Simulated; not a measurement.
## TaN: pressure and energy less free atoms against volume scale

Periodic Kohn-Sham DFT of a crystal at fixed atoms, scaled to volume_scale times the given cell; pressure positive in compression, energy less spherical unpolarised free atoms, largest_vzz the field gradient of largest size among the nuclei. The results are calculated, by an electronic-structure code.

The cell before it is scaled or strained (space group P-62m, No. 189):
```
TaN
1.0
      5.1960     0.0000     0.0000
     -2.5980     4.4999     0.0000
      0.0000     0.0000     2.9110
Ta N
3 3
Direct
  0.33333 0.66667 0.50000
  0.66667 0.33333 0.50000
  0.00000 0.00000 0.00000
  0.39285 0.00000 0.00000
  0.60715 0.60715 0.00000
  0.00000 0.39285 0.00000
```

Settings of every row: method all-electron LAPW; functional PBE; relativity scalar; k mesh 6x6x9; filling fermi-dirac; smearing width 0.01 eV; basis error target 1 meV/atom; nucleus gaussian.

Atom start moment: 0 on all atoms.

Limits: no spin-orbit coupling on heavy atoms.

```
row  volume scale  V (Å³/atom)  pressure (GPa)  energy less free atoms (eV/atom)
  1          0.94       10.663          28.273                          -10.1539
  2          0.96        10.89               ?                                 ?
  3          0.98       11.117          11.966                            -10.21
  4          0.99        11.23           8.391                          -10.2172
  5             1       11.344           4.996                           -10.222
  6          1.01       11.457           1.772                          -10.2243
  7          1.02       11.571           -1.29                          -10.2245
  8          1.04       11.798          -6.958                          -10.2186
  9          1.06       12.025         -12.068                          -10.2051
```

Question: what pressure and energy less free atoms should row 2 give?

Worked fit of pressure. Take u = (V_r/V)^(2/3) − 1 with V_r = 11.401 Å³ an atom, which is twice the finite (Eulerian) strain; such expansions in the strain, on which the Birch-Murnaghan equation of state is built, carry the rest volume and the bulk modulus. The shown rows have u = 0.04562, 0.01696, 0.01013, 0.00335, -0.00326, -0.00982, -0.02256, -0.0349. Least squares give pressure = 3.3492 + 485.509 × u + 1288.75 × u² + 982 × u³ GPa; a parabola predicts inner rows, each left out in turn, worse (root mean square 0.017 against 0.01 GPa). The rows lie off it by 0.000, 0.007, -0.010, 0.006, -0.008, 0.005, 0.001, -0.001 (root mean square 0.0059 GPa). The pressure vanishes at u = -0.0070, or V = 11.52 Å³ an atom, and there the bulk modulus at fixed shape and fractions is B = −V dP/dV = (2/3)(1 + u) dP/du = 310 GPa. Letting shape and atoms relax would as a rule lower it, by much in layered, chain or molecular crystals. The withheld row has u = 0.03104, so the fit gives 3.3492 + 485.509 × (0.03104) + 1288.75 × (0.03104)² + 982 × (0.03104)³ = 19.690 GPa.

The calculation gave 19.696 GPa. The fit lies 0.006 GPa (0.015 % of the column's range) below it; its largest miss of a shown row is 0.010 GPa.

Worked fit of energy less free atoms. Take u = (V_r/V)^(2/3) − 1 with V_r = 11.401 Å³ an atom, which is twice the finite (Eulerian) strain; such expansions in the strain, on which the Birch-Murnaghan equation of state is built, carry the rest volume and the bulk modulus. The shown rows have u = 0.04562, 0.01696, 0.01013, 0.00335, -0.00326, -0.00982, -0.02256, -0.0349. Least squares give energy less free atoms = −10.22344 + 0.362 × u + 25.472 × u² eV/atom; a straight line predicts inner rows, each left out in turn, worse (root mean square 0.013 against 5.6e-05 eV/atom). The rows lie off it by 0.0000, 0.0000, 0.0000, -0.0001, 0.0000, 0.0000, 0.0000, -0.0001. Its lowest point lies at u = -0.0071, or V = 11.52 Å³ an atom, and the curvature there gives the bulk modulus at fixed shape and fractions, B = (4/9)(1 + u)² E″(u)/V = 310 GPa. Letting shape and atoms relax would as a rule lower it, by much in layered, chain or molecular crystals. The withheld row has u = 0.03104, so the fit gives −10.22344 + 0.362 × (0.03104) + 25.472 × (0.03104)² = -10.1877 eV/atom.

The calculation gave -10.1877 eV/atom. The fit meets it to the printed digit.

Timing: 9 timed runs behind this (inputs of 6 atoms) took 89 s to 4.2 min of wall time each (median 3 min), on 2 threads of Arm Neoverse V1 or Intel Xeon 6975P-C (Granite Rapids). Launch command: `dft run input.yaml --threads 2 --pin off --max-ram 6144MiB --backend cpu --events-out ev --progress --plain --runs-dir out`. The hosts were shared with other jobs. The program was a development build.
